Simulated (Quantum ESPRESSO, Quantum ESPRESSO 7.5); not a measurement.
## Ta(100) under a row of overlayers

Aim: how a monolayer of each of several elements shifts the work function of Ta(100).

Program: Quantum ESPRESSO 7.5. Level of theory: plane-wave DFT, PBE, GBRV ultrasoft pseudopotentials. Results are calculated unless marked as measured.

**What experiment says.**

For Ta (clean (100) face), “Anisotropic work function of elemental crystals” (2019, arxiv:1902.07811) quotes earlier work: work function (clean (100) face) 4.1 eV.

## Step 1: Starting point

The cell holds 5 atoms: 5 Ta. Its edges and angles: a = 3.310 Å, b = 3.310 Å, c = 22.620 Å, α = 90.0°, β = 90.0°, γ = 90.0°. It derives from Ta. Vacuum lies along c.

This is the clean slab. Each overlayer is one atom a surface cell, set on the hollow site and held there by symmetry.

This run has no spin polarisation although its electron count is odd. A spin-polarised state was not tried and may lie lower.

## Step 2: Relaxing the ions, clean face, with nosym = False

A first try, with the settings that serve most slabs.

clean.relax.try.in

```
&control
  prefix = 'clean.relax'
  outdir = './out'
  pseudo_dir = './pseudo'
  nstep = 40
  forc_conv_thr = 0.001
  calculation = 'relax'
/
&system
  ibrav = 0
  nat = 5
  ntyp = 1
  ecutwfc = 40
  ecutrho = 200
  occupations = 'smearing'
  smearing = 'mv'
  degauss = 0.02
/
&electrons
  conv_thr = 1e-07
  mixing_beta = 0.4
  electron_maxstep = 120
  mixing_mode = 'local-TF'
/
&ions
/
ATOMIC_SPECIES
  Ta  180.9479  ta_pbe_v1.uspp.F.UPF
CELL_PARAMETERS angstrom
  3.31000000000000 0.00000000000000 0.00000000000000
  0.00000000000000 3.31000000000000 0.00000000000000
  0.00000000000000 0.00000000000000 22.62000000000000
ATOMIC_POSITIONS crystal
  Ta  0.000000000000 0.000000000000 0.353669319187 0 0 0
  Ta  0.500000000000 0.500000000000 0.426834659593 0 0 0
  Ta  0.000000000000 0.000000000000 0.500000000000 0 0 0
  Ta  0.500000000000 0.500000000000 0.573165340407
  Ta  0.000000000000 0.000000000000 0.646330680813
K_POINTS automatic
  8 8 1 0 0 0
```

The run is started by

```console
OMP_NUM_THREADS=1 mpirun -n 4 pw.x -nk 4 -in clean.relax.try.in > clean.relax.try.out
```

The program printed:

```text
Program PWSCF v.7.5 starts
[citation notice left out]

     Parallel version (MPI & OpenMP), running on       4 processor cores
     Number of MPI processes:                 4
     Threads/MPI process:                     1

     MPI processes distributed on     1 nodes
[...]
Current dimensions of program PWSCF are:
     Max number of different atomic species (ntypx) = 10
     Max number of k-points (npk) =  40000
     Max angular momentum in pseudopotentials (lmaxx) =  4
     Message from routine setup:
     using ibrav=0 with symmetry is DISCOURAGED, use correct ibrav instead

     K-points division:     npool     =       4
     Subspace diagonalization in iterative solution of the eigenvalue problem:
     a serial algorithm will be used

     G-vector sticks info
     --------------------
     sticks:   dense  smooth     PW     G-vecs:    dense   smooth      PW
     Sum         621     497    149                79701    57253    9707

     Using Slab Decomposition

     bravais-lattice index     =            0
     lattice parameter (alat)  =       6.2550  a.u.
     unit-cell volume          =    1672.4194 (a.u.)^3
     number of atoms/cell      =            5
     number of atomic types    =            1
     number of electrons       =        65.00
     number of Kohn-Sham states=           40
     kinetic-energy cutoff     =      40.0000  Ry
     charge density cutoff     =     200.0000  Ry
     scf convergence threshold =      1.0E-07
     mixing beta               =       0.4000
     number of iterations used =            8  local-TF  mixing
     energy convergence thresh.=      1.0E-04
     force convergence thresh. =      1.0E-03
     Exchange-correlation= SLA  PW   PBE  PBE
                           (   1   4   3   4   0   0   0)
     nstep                     =           40

[...]
PseudoPot. # 1 for Ta read from file:
     ./pseudo/ta_pbe_v1.uspp.F.UPF
     Pseudo is Ultrasoft + core correction, Zval = 13.0
     Generated by new atomic code, or converted to UPF format
     Using radial grid of  921 points,  7 beta functions with:
                l(1) =   0
                l(2) =   0
                l(3) =   1
                l(4) =   1
                l(5) =   2
                l(6) =   2
                l(7) =   3
     Q(r) pseudized with  6 coefficients,  rinner =    1.300   1.300   1.300
                                                       1.300   1.300   1.300
                                                       1.300

     atomic species   valence    mass     pseudopotential
     Ta               13.00   180.94790     Ta( 1.00)

     16 Sym. Ops., with inversion, found

   Cartesian axes

     site n.     atom                  positions (alat units)
[...]
negative rho (up, down):  4.820E-01 0.000E+00

[...]
total energy              =    -708.86217921 Ry
     estimated scf accuracy    <       2.49925478 Ry

[...]
iteration # 26     ecut=    40.00 Ry     beta= 0.40
[...]
negative rho (up, down):  4.864E-01 0.000E+00

[...]
total energy              =    -709.11855830 Ry
     estimated scf accuracy    <       0.00000075 Ry

     iteration # 27     ecut=    40.00 Ry     beta= 0.40
[...]
negative rho (up, down):  4.864E-01 0.000E+00

[...]
End of self-consistent calculation

          k = 0.0000 0.0000 0.0000 (  7143 PWs)   bands (ev):

   -63.7629 -63.7629 -62.8174 -62.7750 -62.6576 -30.2849 -30.2814 -30.1183
   -30.1183 -30.1146 -30.1146 -29.5236 -29.3964 -29.3964 -29.3106 -29.1478
   -29.1478 -28.9442 -28.8428 -28.8428  -2.9689  -1.5433   0.3107   0.8953
     1.0084   1.4232   1.7449   3.2747   4.3596   4.5279   5.0150   5.0150
     5.0384   5.0385   5.2810   5.3327   5.6916   5.6916   6.0419   7.1658

[...]
the Fermi energy is     4.5563 ev

!    total energy              =    -709.11855832 Ry
     estimated scf accuracy    <       0.00000003 Ry
     smearing contrib. (-TS)   =      -0.00133730 Ry
     internal energy E=F+TS    =    -709.11722102 Ry

     The total energy is F=E-TS. E is the sum of the following terms:
     one-electron contribution =   -4000.04466869 Ry
     hartree contribution      =    1997.67631251 Ry
     xc contribution           =    -210.73295055 Ry
     ewald contribution        =    1503.98408570 Ry

     convergence has been achieved in  27 iterations

     negative rho (up, down):  4.864E-01 0.000E+00

     Forces acting on atoms (cartesian axes, Ry/au):

     atom    1 type  1   force =     0.00000000    0.00000000    0.05160839
     atom    2 type  1   force =     0.00000000    0.00000000   -0.05632436
     atom    3 type  1   force =     0.00000000    0.00000000    0.00000000
     atom    4 type  1   force =     0.00000000    0.00000000    0.05632436
     atom    5 type  1   force =     0.00000000    0.00000000   -0.05160839

     Total force =     0.076393     Total SCF correction =     0.000385

     BFGS Geometry Optimization
     Energy error            =      5.2E-03 Ry
     Gradient error          =      5.6E-02 Ry/Bohr

     number of scf cycles    =   1
     number of bfgs steps    =   0

     energy             new  =    -709.1185583180 Ry

     new trust radius        =       0.0563243610 bohr
     new conv_thr            =       0.0000001000 Ry

ATOMIC_POSITIONS (crystal)
Ta               0.0000000000        0.0000000000        0.3536693192    0   0   0
Ta               0.5000000000        0.5000000000        0.4268346596    0   0   0
Ta               0.0000000000        0.0000000000        0.5000000000    0   0   0
Ta               0.5000000000        0.5000000000        0.5744830048
Ta               0.0000000000        0.0000000000        0.6451233430

 %%%%%%%%%%%%%%%%%%%%%%%%%%%%%%%%%%%%%%%%%%%%%%%%%%%%%%%%%%%%%%%%%%%%%%%%%%%%%%
     Error in routine checkallsym (1):
     some of the original symmetry operations not satisfied
 %%%%%%%%%%%%%%%%%%%%%%%%%%%%%%%%%%%%%%%%%%%%%%%%%%%%%%%%%%%%%%%%%%%%%%%%%%%%%%

     stopping ...
[the rest left out]
```

Wall time 70 s (4 MPI ranks of Arm Neoverse V1, shared host); peak memory 0.87 GiB.

This try failed: “checkallsym (1): some of the original symmetry operations not satisfied”.

The message: “checkallsym (1): some of the original symmetry operations not satisfied”. The slab starts symmetric, and holding atoms on one side alone breaks that symmetry at the first step; without symmetry the check falls away, at the price of more k points.

## Step 3: Relaxation with pw.x, clean face

The run is repeated without symmetry.

The upper layers and the overlayer are relaxed in a plain periodic cell; the small field of the images is left in for this step. Atoms flagged 0 0 0 are held.

clean.relax.in, as its differences from the input of step 2:

```diff
@@ -17,2 +17,3 @@
   degauss = 0.02
+  nosym = .true.
 /
```

The run is started by

```console
OMP_NUM_THREADS=1 mpirun -n 4 pw.x -nk 4 -in clean.relax.in > clean.relax.out
```

The program printed:

```text
[banner, memory and clock lines left out]
Program PWSCF v.7.5 starts
[citation notice left out]

[...]
bravais-lattice index     =            0
     lattice parameter (alat)  =       6.2550  a.u.
     unit-cell volume          =    1672.4194 (a.u.)^3
     number of atoms/cell      =            5
     number of atomic types    =            1
     number of electrons       =        65.00
     number of Kohn-Sham states=           40
     kinetic-energy cutoff     =      40.0000  Ry
     charge density cutoff     =     200.0000  Ry
     scf convergence threshold =      1.0E-07
     mixing beta               =       0.4000
     number of iterations used =            8  local-TF  mixing
     energy convergence thresh.=      1.0E-04
     force convergence thresh. =      1.0E-03
     Exchange-correlation= SLA  PW   PBE  PBE
                           (   1   4   3   4   0   0   0)
     nstep                     =           40

[...]
PseudoPot. # 1 for Ta read from file:
     ./pseudo/ta_pbe_v1.uspp.F.UPF
     Pseudo is Ultrasoft + core correction, Zval = 13.0
     Generated by new atomic code, or converted to UPF format
     Using radial grid of  921 points,  7 beta functions with:
                l(1) =   0
                l(2) =   0
                l(3) =   1
                l(4) =   1
                l(5) =   2
                l(6) =   2
                l(7) =   3
     Q(r) pseudized with  6 coefficients,  rinner =    1.300   1.300   1.300
                                                       1.300   1.300   1.300
                                                       1.300

     atomic species   valence    mass     pseudopotential
     Ta               13.00   180.94790     Ta( 1.00)

     No symmetry found

[...]
number of k points=    34  Marzari-Vanderbilt smearing, width (Ry)=  0.0200
[...]
Dense  grid:    79701 G-vectors     FFT dimensions: (  30,  30, 200)

     Smooth grid:    57253 G-vectors     FFT dimensions: (  25,  25, 180)

     Initial potential from superposition of free atoms

     starting charge      64.9944, renormalised to      65.0000

     negative rho (up, down):  4.684E-01 0.000E+00
     Starting wfcs are   65 randomized atomic wfcs

     per-process dynamical memory:    91.6 Mb

     Self-consistent Calculation

     iteration #  1     ecut=    40.00 Ry     beta= 0.40
     Davidson diagonalization with overlap
     ethr =  1.00E-02,  avg # of iterations =  2.0

     negative rho (up, down):  4.723E-01 0.000E+00

     total energy              =    -709.23198004 Ry
     estimated scf accuracy    <       5.06565368 Ry

     iteration #  2     ecut=    40.00 Ry     beta= 0.40
[...]
negative rho (up, down):  4.820E-01 0.000E+00

[...]
total energy              =    -708.86176151 Ry
     estimated scf accuracy    <       2.49973870 Ry

     iteration #  3     ecut=    40.00 Ry     beta= 0.40
[...]
negative rho (up, down):  4.730E-01 0.000E+00

[...]
total energy              =    -708.60958555 Ry
     estimated scf accuracy    <       2.64128639 Ry

     iteration #  4     ecut=    40.00 Ry     beta= 0.40
[...]
negative rho (up, down):  4.807E-01 0.000E+00

[...]
total energy              =    -709.45776671 Ry
     estimated scf accuracy    <       5.61466850 Ry

     iteration #  5     ecut=    40.00 Ry     beta= 0.40
[...]
negative rho (up, down):  4.821E-01 0.000E+00

[...]
total energy              =    -709.30657532 Ry
     estimated scf accuracy    <       5.24822010 Ry

     iteration #  6     ecut=    40.00 Ry     beta= 0.40
[...]
negative rho (up, down):  4.819E-01 0.000E+00

[...]
total energy              =    -709.30164438 Ry
     estimated scf accuracy    <       3.76146654 Ry

[...]
iteration # 27     ecut=    40.00 Ry     beta= 0.40
[...]
negative rho (up, down):  4.865E-01 0.000E+00

[...]
total energy              =    -709.11855830 Ry
     estimated scf accuracy    <       0.00000049 Ry

     iteration # 28     ecut=    40.00 Ry     beta= 0.40
[...]
negative rho (up, down):  4.864E-01 0.000E+00

[...]
total energy              =    -709.11855831 Ry
     estimated scf accuracy    <       0.00000018 Ry

     iteration # 29     ecut=    40.00 Ry     beta= 0.40
[...]
negative rho (up, down):  4.864E-01 0.000E+00

[...]
total energy              =    -709.11855832 Ry
     estimated scf accuracy    <       0.00000027 Ry

     iteration # 30     ecut=    40.00 Ry     beta= 0.40
[...]
negative rho (up, down):  4.864E-01 0.000E+00

[...]
End of self-consistent calculation

          k = 0.0000 0.0000 0.0000 (  7143 PWs)   bands (ev):

   -63.7625 -63.7625 -62.8173 -62.7749 -62.6574 -30.2846 -30.2811 -30.1179
   -30.1179 -30.1142 -30.1142 -29.5234 -29.3962 -29.3962 -29.3105 -29.1477
   -29.1477 -28.9440 -28.8426 -28.8426  -2.9685  -1.5430   0.3110   0.8956
     1.0087   1.4235   1.7451   3.2751   4.3598   4.5281   5.0153   5.0153
     5.0387   5.0387   5.2812   5.3329   5.6919   5.6919   6.0422   7.1661

          k = 0.0000 0.1250 0.0000 (  7139 PWs)   bands (ev):

   -63.7612 -63.7612 -62.8121 -62.7741 -62.6609 -30.2885 -30.2848 -30.1518
   -30.1511 -30.1093 -30.1063 -29.5232 -29.4717 -29.3780 -29.2605 -29.1818
   -29.1507 -28.9158 -28.8637 -28.8611  -2.6460  -1.2885   0.4469   1.0757
     1.2442   1.4761   1.9839   3.2596   4.1765   4.4635   4.5336   4.6810
     4.7077   5.2013   5.2277   5.3825   5.3869   6.4490   6.4907   6.5907

[...]
the Fermi energy is     4.5565 ev

!    total energy              =    -709.11855833 Ry
     estimated scf accuracy    <       0.00000002 Ry
     smearing contrib. (-TS)   =      -0.00133691 Ry
     internal energy E=F+TS    =    -709.11722142 Ry

     The total energy is F=E-TS. E is the sum of the following terms:
     one-electron contribution =   -4000.04294339 Ry
     hartree contribution      =    1997.67457926 Ry
     xc contribution           =    -210.73294299 Ry
     ewald contribution        =    1503.98408570 Ry

     convergence has been achieved in  30 iterations

     negative rho (up, down):  4.864E-01 0.000E+00

     Forces acting on atoms (cartesian axes, Ry/au):

     atom    1 type  1   force =     0.00000015    0.00000001    0.05163488
     atom    2 type  1   force =     0.00000001   -0.00000003   -0.05634123
     atom    3 type  1   force =     0.00000001   -0.00000007    0.00000746
     atom    4 type  1   force =    -0.00000008   -0.00000003    0.05634501
     atom    5 type  1   force =    -0.00000009    0.00000013   -0.05164612

     Total force =     0.076434     Total SCF correction =     0.000577

     BFGS Geometry Optimization
     Energy error            =      5.3E-03 Ry
     Gradient error          =      5.6E-02 Ry/Bohr

     number of scf cycles    =   1
     number of bfgs steps    =   0

     energy             new  =    -709.1185583331 Ry

     new trust radius        =       0.0563450087 bohr
     new conv_thr            =       0.0000001000 Ry

ATOMIC_POSITIONS (crystal)
Ta               0.0000000000        0.0000000000        0.3536693192    0   0   0
Ta               0.5000000000        0.5000000000        0.4268346596    0   0   0
Ta               0.0000000000        0.0000000000        0.5000000000    0   0   0
Ta               0.4999999869        0.4999999947        0.5744834878
Ta              -0.0000000138        0.0000000202        0.6451224602

[...]
NEW-OLD atomic charge density approx. for the potential

     negative rho (up, down):  4.912E-01 0.000E+00

     per-process dynamical memory:   115.5 Mb

[...]
!    total energy              =    -709.12365579 Ry
[...]
Total force =     0.056777     Total SCF correction =     0.000075
[...]
number of bfgs steps    =   1
[...]
energy             new  =    -709.1236557924 Ry
[...]
new trust radius        =       0.0619795096 bohr
[...]
!    total energy              =    -709.12747218 Ry
[...]
Total force =     0.033473     Total SCF correction =     0.000781
[...]
number of bfgs steps    =   2
[...]
energy             new  =    -709.1274721848 Ry
[...]
new trust radius        =       0.0929692644 bohr
[...]
!    total energy              =    -709.12937911 Ry
[...]
Total force =     0.013047     Total SCF correction =     0.000202
[...]
number of bfgs steps    =   3
[...]
energy             new  =    -709.1293791062 Ry
[...]
new trust radius        =       0.0096007702 bohr
[...]
!    total energy              =    -709.12988152 Ry
[...]
Total force =     0.009419     Total SCF correction =     0.000036
[...]
number of bfgs steps    =   6
[...]
energy             new  =    -709.1298815250 Ry
[...]
new trust radius        =       0.0237619063 bohr
[...]
Self-consistent Calculation

[...]
iteration # 12     ecut=    40.00 Ry     beta= 0.40
[...]
negative rho (up, down):  4.893E-01 0.000E+00

[...]
End of self-consistent calculation

          k = 0.0000 0.0000 0.0000 (  7143 PWs)   bands (ev):

   -63.7129 -63.4160 -62.8136 -62.7037 -62.5145 -30.2388 -30.0646 -30.0646
   -30.0396 -29.8675 -29.8675 -29.5186 -29.3578 -29.3578 -29.1876 -28.9939
   -28.9939 -28.8801 -28.7705 -28.7705  -2.9422  -1.5127   0.4137   0.8205
     1.0472   1.5834   1.5944   3.3438   4.4233   4.6018   5.0332   5.0332
     5.1817   5.2408   5.2408   5.6782   5.6996   5.6996   5.8570   7.1634

          k = 0.0000 0.1250 0.0000 (  7139 PWs)   bands (ev):

   -63.7115 -63.4139 -62.8089 -62.7057 -62.5154 -30.2428
```

Run time: 11 min. Hardware: 4 MPI ranks; peak memory 0.97 GiB; 45 min of CPU time.

Step by step:

```
step  energy less that of the first step (eV)  largest force (eV/Å)
   1                                   0.0000                1.4487
   2                                  -0.0694                1.0699
   3                                  -0.1213                0.7275
   4                                  -0.1472                0.2855
   5                                  -0.1493                0.2463
   6                                  -0.1514                0.2186
   7                                  -0.1541                0.1903
   8                                  -0.1573                0.1496
   9                                  -0.1607                0.0851
  10                                  -0.1623                0.0038
  11                                  -0.1623                0.0002
```

The atoms that moved most (Å):

```
atom     dx     dy      dz  length
 Ta5  0.000  0.000  -0.182   0.182
 Ta4  0.000  0.000   0.038   0.038
```

Final coordinates:

```cif
data_structure
_symmetry_space_group_name_H-M 'P 1'
_symmetry_Int_Tables_number 1
_cell_length_a 3.3100
_cell_length_b 3.3100
_cell_length_c 22.6200
_cell_angle_alpha 90.000
_cell_angle_beta 90.000
_cell_angle_gamma 90.000
_cell_volume 247.83
loop_
_atom_site_label
_atom_site_type_symbol
_atom_site_fract_x
_atom_site_fract_y
_atom_site_fract_z
_atom_site_occupancy
Ta1 Ta 0.00000 0.00000 0.35367 1
Ta2 Ta 0.50000 0.50000 0.42683 1
Ta3 Ta 0.00000 0.00000 0.50000 1
Ta4 Ta 0.50000 0.50000 0.57486 1
Ta5 Ta 0.00000 0.00000 0.63828 1
```

The relaxation lowers the energy by 32 meV an atom. On the free atoms the largest force ends at 0.000 eV/Å.

Read from the output:

```
free energy  : -9648.2118 eV
Fermi energy : 4.586 eV
```

[end of part 1 of 8]

[Logs are printed without paths, hosts, clocks, repeated set-up lines and the standing remarks that a program may print on its own settings, such as how far it seeks lower states.]

[Hosts, paths, dates, database ids (printed as entryN), source tags and the programs' standing remarks are cut or masked in the printed files.]

[Maps of the electrostatic potential energy from the unnamed code leave out the sawtooth potential of an applied field or a dipole correction, so their vacuum need not be flat; planar profiles and work functions include it.]
